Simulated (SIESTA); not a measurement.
# TiSeS in SIESTA: a series of runs, part 2 of 2

SIESTA 5.4.2.

### Step 3. Single point, PBE

TiSeS.fdf reads:

```
SystemName                      TiSeS
SystemLabel                     TiSeS
NumberOfSpecies                 3
NumberOfAtoms                   6
%block ChemicalSpeciesLabel
  1  16 S
  2  22 Ti
  3  34 Se
%endblock ChemicalSpeciesLabel

LatticeConstant                 1.0 Ang
%block LatticeVectors
     3.4882679803     0.0000000000     0.0000000000
    -1.7441339902     3.0209286861     0.0000000000
     0.0000000000     0.0000000000    24.1022028627
%endblock LatticeVectors
AtomicCoordinatesFormat         Fractional
%block AtomicCoordinatesAndAtomicSpecies
     0.0000000000     0.0000000000     0.3111748765  1  S
     0.3333333300     0.6666666600     0.3663613923  2  Ti
     0.6666666700     0.3333333400     0.4323384535  3  Se
     0.0000000000     0.0000000000     0.5676615465  1  S
     0.3333333300     0.6666666600     0.6228480622  2  Ti
     0.6666666700     0.3333333400     0.6888251235  3  Se
%endblock AtomicCoordinatesAndAtomicSpecies

%block kgrid.MonkhorstPack
    6   0   0  0.0
    0   6   0  0.0
    0   0   1  0.0
%endblock kgrid.MonkhorstPack
XC.Functional                   GGA
XC.Authors                      PBE
PAO.BasisSize                   DZP
PAO.EnergyShift                 0.003 Ry
Mesh.Cutoff                     800 Ry
OccupationFunction              FD
ElectronicTemperature           0.05 eV
Slab.DipoleCorrection           vacuum
MaxSCFIterations                120
SCF.MustConverge                false
SCF.Mixer.Method                Pulay
SCF.Mixer.Weight                0.25
SCF.Mixer.History               8
SCF.DM.Tolerance                5.0e-05
SCF.H.Tolerance                 1.0e-03 eV
WriteForces                     true
Charge.Mulliken                 end
Charge.Hirshfeld                end
Charge.Voronoi                  end
SaveRho                         true
SaveElectrostaticPotential      true
%block PAO.Basis
  Ti 5
  n=3 0 2
    3.144 0.000
  n=4 0 2
    8.756 0.000
  n=3 1 2
    3.568 0.000
  n=4 1 1
    8.756
  n=3 2 2
    6.267 0.000
  Se 4
  n=4 0 2
    5.139 0.000
  n=4 1 2
    6.735 0.000
  n=3 2 2
    2.657 0.000
  n=4 2 1
    6.735
%endblock PAO.Basis
```

Potentials or basis: PseudoDojo 0.4 standard (PBE files), DZP (energy shift 0.003 Ry; two zetas on semicore shells).

Run with:

```bash
$ siesta < TiSeS.fdf > TiSeS.out 2>&1
```

TiSeS.out:

```text
Version         : 5.4.2

[... 6 lines left out ...]
 NOTE: Please see the manual for full details and compatibility measures.

reinit: Reading from standard input
reinit: Dumping input in INPUT_TMP.77746
************************** Dump of input data file ****************************
SystemName                      TiSeS
SystemLabel                     TiSeS
NumberOfSpecies                 3
NumberOfAtoms                   6
%block ChemicalSpeciesLabel
  1  16 S
  2  22 Ti
  3  34 Se
%endblock ChemicalSpeciesLabel
LatticeConstant                 1.0 Ang
%block LatticeVectors
     3.4882679803     0.0000000000     0.0000000000
    -1.7441339902     3.0209286861     0.0000000000
     0.0000000000     0.0000000000    24.1022028627
%endblock LatticeVectors
AtomicCoordinatesFormat         Fractional
%block AtomicCoordinatesAndAtomicSpecies
     0.0000000000     0.0000000000     0.3111748765  1  S
     0.3333333300     0.6666666600     0.3663613923  2  Ti
     0.6666666700     0.3333333400     0.4323384535  3  Se
     0.0000000000     0.0000000000     0.5676615465  1  S
     0.3333333300     0.6666666600     0.6228480622  2  Ti
     0.6666666700     0.3333333400     0.6888251235  3  Se
%endblock AtomicCoordinatesAndAtomicSpecies
%block kgrid.MonkhorstPack
    6   0   0  0.0
    0   6   0  0.0
    0   0   1  0.0
%endblock kgrid.MonkhorstPack
XC.Functional                   GGA
XC.Authors                      PBE
PAO.BasisSize                   DZP
PAO.EnergyShift                 0.003 Ry
Mesh.Cutoff                     800 Ry
OccupationFunction              FD
ElectronicTemperature           0.05 eV
Slab.DipoleCorrection           vacuum
MaxSCFIterations                120
SCF.MustConverge                false
SCF.Mixer.Method                Pulay
SCF.Mixer.Weight                0.25
SCF.Mixer.History               8
SCF.DM.Tolerance                5.0e-05
SCF.H.Tolerance                 1.0e-03 eV
WriteForces                     true
Charge.Mulliken                 end
Charge.Hirshfeld                end
Charge.Voronoi                  end
SaveRho                         true
SaveElectrostaticPotential      true
%block PAO.Basis
  Ti 5
  n=3 0 2
    3.144 0.000
  n=4 0 2
    8.756 0.000
  n=3 1 2
    3.568 0.000
  n=4 1 1
    8.756
  n=3 2 2
    6.267 0.000
  Se 4
  n=4 0 2
    5.139 0.000
  n=4 1 2
    6.735 0.000
  n=3 2 2
    2.657 0.000
  n=4 2 1
    6.735
%endblock PAO.Basis
[... 924 lines left out ...]
siesta: Atomic forces (eV/Ang):
siesta:      1    0.000004   -0.000002   -0.303569
siesta:      2    0.000013   -0.000007   -0.410771
siesta:      3   -0.000017    0.000009    0.718411
siesta:      4    0.000003   -0.000002   -0.292812
siesta:      5    0.000014   -0.000008   -0.442615
siesta:      6   -0.000017    0.000010    0.731755
siesta: ----------------------------------------
siesta:    Tot    0.000000    0.000000    0.000400

siesta: Stress tensor (static) (eV/Ang**3):
siesta:    -0.003015    0.000009    0.000000
siesta:     0.000009   -0.003005   -0.000000
siesta:     0.000000   -0.000000   -0.012147

siesta: Cell volume =        253.984406 Ang**3

siesta: Pressure (static):
siesta:                Solid            Molecule  Units
siesta:           0.00006596          0.00002200  Ry/Bohr**3
siesta:           0.00605580          0.00201978  eV/Ang**3
siesta:           9.70246298          3.23604352  kBar

Basis Enthalpy Calculation:
    Basis Pressure for species 1(S) :      0.2000000 GPa
    Basis Pressure for species 2(Ti) :      0.2000000 GPa
    Basis Pressure for species 3(Se) :      0.2000000 GPa

    Orbital volume contribution        =           5.592910 eV
    (Free)E + p_basis*V_orbitals       =      -10428.501411 eV
    (Free)Eharris+ p_basis*V_orbitals  =      -10428.501411 eV

mulliken: Atomic and Orbital Populations:

Species: S
Atom  Qatom  Qorb
               3s      3s      3py     3pz     3px     3py     3pz     3px
               3Pdxy   3Pdyz   3Pdz2   3Pdxz   3Pdx2-y2
   1  6.156   1.713   0.075   1.278   1.444   1.278   0.118   0.024   0.118
              0.023   0.021   0.021   0.021   0.023
   4  6.212   1.818   0.018   1.282   1.407   1.282   0.120   0.047   0.120
              0.023   0.023   0.024   0.023   0.023

Species: Ti
Atom  Qatom  Qorb
               3s      3s      4s      4s      3py     3pz     3px     3py
               3pz     3px     4py     4pz     4px     3dxy    3dyz    3dz2
               3dxz    3dx2-y2 3dxy    3dyz    3dz2    3dxz    3dx2-y2
   2 11.647   1.916   0.049   0.169   0.239   1.930   1.931   1.930   0.076
              0.073   0.076   0.180   0.286   0.180   0.529   0.764   0.376

              0.764   0.529  -0.055  -0.101  -0.039  -0.101  -0.055
   5 11.733   1.921   0.048   0.083   0.293   1.933   1.936   1.933   0.077
              0.074   0.077   0.200   0.312   0.200   0.542   0.782   0.421

              0.782   0.542  -0.065  -0.115  -0.064  -0.115  -0.065

Species: Se
Atom  Qatom  Qorb
               4s      4s      4py     4pz     4px     4py     4pz     4px
               3dxy    3dyz    3dz2    3dxz    3dx2-y2 3dxy    3dyz    3dz2
               3dxz    3dx2-y2 4dxy    4dyz    4dz2    4dxz    4dx2-y2
   3 16.191   1.788   0.056   1.226   1.570   1.226   0.090  -0.055   0.090
              2.002   1.997   2.003   1.997   2.002   0.001   0.004   0.001

              0.004   0.001   0.037   0.030   0.055   0.030   0.037
   6 16.061   1.767   0.067   1.163   1.583   1.163   0.124  -0.065   0.124
              2.001   1.994   2.001   1.994   2.001   0.001   0.005   0.001

              0.005   0.001   0.033   0.021   0.025   0.021   0.033

mulliken: Qtot =       68.000

Mulliken Atomic Populations:
Atom #   charge [q] valence [e]  Species
     1    -0.155872    6.155872  S
     2     0.353159   11.646841  Ti
     3    -0.191483   16.191483  Se
     4    -0.211841    6.211841  S
     5     0.266969   11.733031  Ti
     6    -0.060932   16.060932  Se
 Total     0.000000

siesta: Electric dipole (a.u.)  =    0.000000    0.000000    0.004069
siesta: Electric dipole (Debye) =    0.000000    0.000000    0.010343

Hirshfeld Atomic Populations:
Atom #   charge [q] valence [e]  Species
     1    -0.125923    6.125923  S
     2     0.183457   11.816543  Ti
     3    -0.056539   16.056539  Se
     4    -0.125450    6.125450  S
     5     0.182165   11.817835  Ti
     6    -0.057709   16.057709  Se
 Total     0.000001

Voronoi Atomic Populations:
Atom #   charge [q] valence [e]  Species
     1    -0.159156    6.159156  S
     2     0.232849   11.767151  Ti
     3    -0.073147   16.073147  Se
     4    -0.160117    6.160117  S
     5     0.232901   11.767099  Ti
     6    -0.073329   16.073329  Se
 Total     0.000001
Dipole moment in unit cell =       0.0000       0.0000       0.0103 D
Electric field for dipole correction =    -0.000000    -0.000000    -0.001534 eV/Ang/e

dhscf: Vacuum level (max, mean) =   -0.086211   -0.106402 eV

Job completed
```

Run time: 1.8 min. Hardware: 1 thread of Arm Neoverse V2, shared host; peak memory 0.6 GiB.

What came out:

* Free energy: -10434.0943 eV
* Largest force: 0.732 eV/Å
* Band gap on the k mesh: none (metal or under the smearing width)
* Hirshfeld charges: S -0.13; Ti +0.18; Se -0.06 e
* Voronoi charges: S -0.16; Ti +0.23; Se -0.07 e
* Work function: 5.37 eV

Forces in eV/Å, atoms in the order of the input:
```
S    0.000  0.000 -0.304
Ti   0.000  0.000 -0.411
Se   0.000  0.000  0.718
S    0.000  0.000 -0.293
Ti   0.000  0.000 -0.443
Se   0.000  0.000  0.732
```

Levels at points of the mesh, in eV from the Fermi level:
```csv
k point,band 32,band 33,band 34,band 35,band 36,band 37
"(0.00, 0.00, 0.00)",0.20,0.25,0.25,0.31,0.31,0.32
"(0.50, 0.00, 0.00)",-1.79,-1.38,-1.30,-0.04,0.05,1.25
"(0.00, 0.50, 0.00)",-1.79,-1.38,-1.30,-0.04,0.05,1.25
"(0.50, 0.50, 0.00)",-1.79,-1.38,-1.30,-0.04,0.05,1.25
```

Caveat: Mulliken charges of long-ranged orbitals can have an unphysical sign; the basis of atomic orbitals isn't converged, which shifts pressures, moduli and gaps.

### Step 4. Single point, PBE

TiSeS.fdf: that of step 3 with these lines changed.

```diff
@@ -33,3 +33,3 @@
 XC.Authors                      PBE
-PAO.BasisSize                   DZP
+PAO.BasisSize                   DZDP
 PAO.EnergyShift                 0.003 Ry
@@ -52,2 +52,7 @@
 SaveElectrostaticPotential      true
+%block PAO.PolarizationScheme
+  S non-perturbative
+  Ti non-perturbative
+  Se non-perturbative
+%endblock PAO.PolarizationScheme
 %block PAO.Basis
@@ -60,4 +65,4 @@
     3.568 0.000
-  n=4 1 1
-    8.756
+  n=4 1 2
+    8.756 0.000
   n=3 2 2
@@ -71,4 +76,4 @@
     2.657 0.000
-  n=4 2 1
-    6.735
+  n=4 2 2
+    6.735 0.000
 %endblock PAO.Basis
```

Potentials or basis: PseudoDojo 0.4 standard (PBE files), DZDP (energy shift 0.003 Ry; two zetas on semicore shells).

Run with:

```bash
$ siesta < TiSeS.fdf > TiSeS.out 2>&1
```

TiSeS.out:

```text
Version         : 5.4.2

[... 6 lines left out ...]
 NOTE: Please see the manual for full details and compatibility measures.

reinit: Reading from standard input
reinit: Dumping input in INPUT_TMP.86195
************************** Dump of input data file ****************************
SystemName                      TiSeS
SystemLabel                     TiSeS
NumberOfSpecies                 3
NumberOfAtoms                   6
%block ChemicalSpeciesLabel
  1  16 S
  2  22 Ti
  3  34 Se
%endblock ChemicalSpeciesLabel
LatticeConstant                 1.0 Ang
%block LatticeVectors
     3.4882679803     0.0000000000     0.0000000000
    -1.7441339902     3.0209286861     0.0000000000
     0.0000000000     0.0000000000    24.1022028627
%endblock LatticeVectors
AtomicCoordinatesFormat         Fractional
%block AtomicCoordinatesAndAtomicSpecies
     0.0000000000     0.0000000000     0.3111748765  1  S
     0.3333333300     0.6666666600     0.3663613923  2  Ti
     0.6666666700     0.3333333400     0.4323384535  3  Se
     0.0000000000     0.0000000000     0.5676615465  1  S
     0.3333333300     0.6666666600     0.6228480622  2  Ti
     0.6666666700     0.3333333400     0.6888251235  3  Se
%endblock AtomicCoordinatesAndAtomicSpecies
%block kgrid.MonkhorstPack
    6   0   0  0.0
    0   6   0  0.0
    0   0   1  0.0
%endblock kgrid.MonkhorstPack
XC.Functional                   GGA
XC.Authors                      PBE
PAO.BasisSize                   DZDP
PAO.EnergyShift                 0.003 Ry
Mesh.Cutoff                     800 Ry
OccupationFunction              FD
ElectronicTemperature           0.05 eV
Slab.DipoleCorrection           vacuum
MaxSCFIterations                120
SCF.MustConverge                false
SCF.Mixer.Method                Pulay
SCF.Mixer.Weight                0.25
SCF.Mixer.History               8
SCF.DM.Tolerance                5.0e-05
SCF.H.Tolerance                 1.0e-03 eV
WriteForces                     true
[... 1052 lines left out ...]
              0.076   0.077   0.033   0.175   0.033   0.191   0.119   0.191

              0.440   0.649   0.377   0.649   0.440   0.003  -0.024  -0.043

             -0.024   0.003
   5 11.511   1.896   0.054   0.037   0.294   1.923   1.924   1.923   0.076
              0.075   0.076   0.024   0.116   0.024   0.207   0.176   0.207

              0.445   0.648   0.384   0.648   0.445  -0.001  -0.023  -0.043

             -0.023  -0.001

Species: Se
Atom  Qatom  Qorb
               4s      4s      4py     4pz     4px     4py     4pz     4px
               3dxy    3dyz    3dz2    3dxz    3dx2-y2 3dxy    3dyz    3dz2
               3dxz    3dx2-y2 4dxy    4dyz    4dz2    4dxz    4dx2-y2 4dxy
               4dyz    4dz2    4dxz    4dx2-y2
   3 16.225   1.824   0.040   1.292   1.464   1.292   0.048   0.015   0.048
              2.000   2.002   2.000   2.002   2.000   0.002   0.001   0.002

              0.001   0.002   0.023   0.019   0.048   0.019   0.023   0.008

              0.015   0.012   0.015   0.008
   6 16.125   1.777   0.065   1.295   1.458   1.295   0.037   0.025   0.037
              1.999   2.001   2.000   2.001   1.999   0.002   0.001   0.002

              0.001   0.002   0.016   0.012   0.011   0.012   0.016   0.008

              0.014   0.014   0.014   0.008

mulliken: Qtot =       68.000

Mulliken Atomic Populations:
Atom #   charge [q] valence [e]  Species
     1    -0.273371    6.273371  S
     2     0.504936   11.495064  Ti
     3    -0.224672   16.224672  Se
     4    -0.371350    6.371350  S
     5     0.489291   11.510709  Ti
     6    -0.124835   16.124835  Se
 Total    -0.000000

siesta: Electric dipole (a.u.)  =    0.000000    0.000000    0.004838
siesta: Electric dipole (Debye) =    0.000000    0.000000    0.012298

Hirshfeld Atomic Populations:
Atom #   charge [q] valence [e]  Species
     1    -0.123584    6.123584  S
     2     0.182946   11.817054  Ti
     3    -0.056901   16.056901  Se
     4    -0.124005    6.124005  S
     5     0.181495   11.818505  Ti
     6    -0.059948   16.059948  Se
 Total     0.000002

Voronoi Atomic Populations:
Atom #   charge [q] valence [e]  Species
     1    -0.154887    6.154887  S
     2     0.229997   11.770003  Ti
     3    -0.073223   16.073223  Se
     4    -0.156314    6.156314  S
     5     0.230171   11.769829  Ti
     6    -0.075742   16.075742  Se
 Total     0.000002
Dipole moment in unit cell =       0.0000       0.0000       0.0123 D
Electric field for dipole correction =    -0.000000    -0.000000    -0.001824 eV/Ang/e

dhscf: Vacuum level (max, mean) =   -0.114900   -0.138594 eV

Job completed
```

Run time: 2.7 min. Hardware: 1 thread of Arm Neoverse V2, shared host; peak memory 0.7 GiB.

What came out:

- Free energy: -10434.4539 eV
- Largest force: 0.665 eV/Å
- Band gap on the k mesh: none (metal or under the smearing width)
- Hirshfeld charges: S -0.12; Ti +0.18; Se -0.06 e
- Voronoi charges: S -0.15, -0.16; Ti +0.23; Se -0.07, -0.08 e
- Work function: 5.29 eV

Forces in eV/Å, atoms in the order of the input:
```
S    0.000  0.000 -0.322
Ti   0.000  0.000 -0.330
Se   0.000  0.000  0.654
S    0.000  0.000 -0.303
Ti   0.000  0.000 -0.364
Se   0.000  0.000  0.665
```

Levels at points of the mesh, in eV from the Fermi level:
| k point | band 31 | band 32 | band 33 | band 34 | band 35 | band 36 | band 37 | band 38 |
| --- | --- | --- | --- | --- | --- | --- | --- | --- |
| (0.00, 0.00, 0.00) | 0.17 | 0.17 | 0.22 | 0.22 | 0.32 | 0.32 | 0.32 | 0.32 |
| (0.50, 0.00, 0.00) | -2.23 | -1.82 | -1.39 | -1.31 | -0.04 | 0.05 | 1.24 | 1.24 |
| (0.00, 0.50, 0.00) | -2.23 | -1.82 | -1.39 | -1.31 | -0.04 | 0.05 | 1.24 | 1.24 |
| (0.50, 0.50, 0.00) | -2.23 | -1.82 | -1.39 | -1.31 | -0.04 | 0.05 | 1.24 | 1.24 |

Caveat: Mulliken charges of long-ranged orbitals can have an unphysical sign; the basis of atomic orbitals isn't converged, which shifts pressures, moduli and gaps.

### Step 5. Overview

```csv
potentials or basis,gap on the mesh (eV),largest force (eV/Å),work function (eV)
"PseudoDojo 0.4 standard (PBE files), DZ (energy shift 0.003 Ry; two zetas on semicore shells)",none,0.67,5.95
"PseudoDojo 0.4 standard (PBE files), DZP (energy shift 0.003 Ry; two zetas on semicore shells)",none,0.73,5.37
"PseudoDojo 0.4 standard (PBE files), DZDP (energy shift 0.003 Ry; two zetas on semicore shells)",none,0.66,5.29
```

Alike in all rows: task single point; level PBE; no spin polarisation; cell as given; k mesh 6 × 6 × 1; smearing fermi-dirac 0.05 eV; grid cutoff 800 Ry; energy shift 0.003 Ry.

Caveats: the basis of atomic orbitals isn't converged, which shifts pressures, moduli and gaps; the basis has no polarisation orbitals (some runs).

Total energies depend on the potentials used, so only differences within one code and one set of settings carry meaning.
